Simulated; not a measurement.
## Elastic constants of YTe at 3 GPa (stress–strain coefficients): input and output

These are results of an electronic-structure code, DFT PBEsol, scalar-relativistic, plane waves, PAW, not measurements.

Launched with:
```bash
dft run input.yaml --threads 1 --pin off --max-ram 3072MiB --backend cpu --events-out ev --progress --plain --runs-dir out
```

Input (bare energies are in eV):
```yaml
crystal:
  lattice:
    - [0.0, 3.0012057709, 3.0012057709]
    - [3.0012057709, 0.0, 3.0012057709]
    - [3.0012057709, 3.0012057709, 0.0]
  atoms:
    - { symbol: "Y", position: [0.0, 0.0, 0.0] }
    - { symbol: Te, position: [0.5, 0.5, 0.5] }
basis:
  ecutwfc: 420
kpoints:
  mp_grid: { grid: [12, 12, 12] }
hamiltonian:
  xc: pbesol
scf:
  occupations: { method: fermi_dirac, width: 0.15 }
output:
  forces: true
  stress: true
  eigenvalues: true
elastic:
  mode: relaxed_ion
  amplitude: 0.005
```

From the output:
```
--- Elastic constants: 2 strain directions × 4 members + reference (group order 48) ---
  dense FFT box of the reference and of every strained cell: 30×30×30
  strains applied: 11, 23; error gains: componentwise 1.00 (the most a stress slope's error grows in a printed constant), spectral 1.73 (1 for all six strains in a standard setting)
  C = ∂σ_k/∂η_j (tension-positive GPa; Voigt order 11 22 33 23 13 12):
       210.070     16.202     16.202     -0.000      0.000      0.000
        16.202    210.070     16.202      0.000      0.000     -0.000
        16.202     16.202    210.070      0.000      0.000      0.000
         0.000     -0.000     -0.000      8.897      0.000     -0.000
        -0.000     -0.000     -0.000     -0.000      8.897      0.000
         0.000     -0.000     -0.000     -0.000     -0.000      8.897
  reference stress σ⁰ (GPa):     -3.015     -3.015     -3.015      0.000     -0.000     -0.000
  C* (energy form; C + prestress term) asymmetry max|C*_kj − C*_jk| = 7.105e-15 GPa — a small one proves nothing (zero by symmetry where the batch's group is 432, −43m or m−3m); a large one is finite-difference/SCF noise where every solve ...
  moduli (Voigt/Reuss/Hill, GPa): K = 80.82/80.82/80.82   G = 44.11/13.97/29.04   E = 77.81   ν = 0.340
  mechanically stable: yes (min eigenvalue of sym C = 8.90 GPa)
  strain η (Voigt 11):  stress-route row diagonal C_11 = 210.07 GPa, energy-path curvature d²(F+E_count+ΔE)/dδ²/Ω₀ = 210.09 GPa
    cells at ±δ against ±2δ: C11 210.17 and 210.45 GPa, apart by 0.14 % of the column's largest entry
         δ    σ_11 (GPa) F (eV) n_scf n_hpsi n_pw
    -1.000e-2      -5.2472      -10699.3498453      10   71885   1058   relax 0 steps, max|allowed force component| 5.80e-29 eV/Å
    -5.000e-3      -4.0980      -10699.3577197       3   44044   1064   relax 0 steps, max|allowed force component| 8.38e-31 eV/Å
     5.000e-3      -1.9963      -10699.3679322       5   57683   1072   relax 0 steps, max|allowed force component| 2.66e-30 eV/Å
     1.000e-2      -1.0382      -10699.3704844       8   55321   1078   relax 0 steps, max|allowed force component| 3.45e-30 eV/Å
  strain η (Voigt 23):  stress-route row diagonal C_44 = 8.90 GPa, energy-path curvature d²(F+E_count+ΔE)/dδ²/Ω₀ = 10.42 GPa
    cells at ±δ against ±2δ: C44 8.90 and 8.91 GPa, apart by 0.14 % of the column's largest entry
         δ    σ_23 (GPa) F (eV) n_scf n_hpsi n_pw
    -1.000e-2      -0.0891      -10699.3635366       8  104176   1068   relax 0 steps, max|allowed force component| 2.05e-29 eV/Å
    -5.000e-3      -0.0445      -10699.3636684       3   76756   1067   relax 0 steps, max|allowed force component| 6.31e-29 eV/Å
     5.000e-3       0.0445      -10699.3636684       3   74616   1067   relax 0 steps, max|allowed force component| 2.68e-29 eV/Å
     1.000e-2       0.0891      -10699.3635366       7   85321   1068   relax 0 steps, max|allowed force component| 1.11e-28 eV/Å
```

It took 92 s on 1 thread of Arm Neoverse V1 (shared host), peak memory 0.54 GiB.

In a metal, frequencies and elastic constants depend on the k mesh and the smearing, soft modes and shear constants most.

The least eigenvalue is 8.9 GPa; in a metal on this mesh the verdict on stability isn't firm within about 20 GPa or a tenth of the bulk modulus.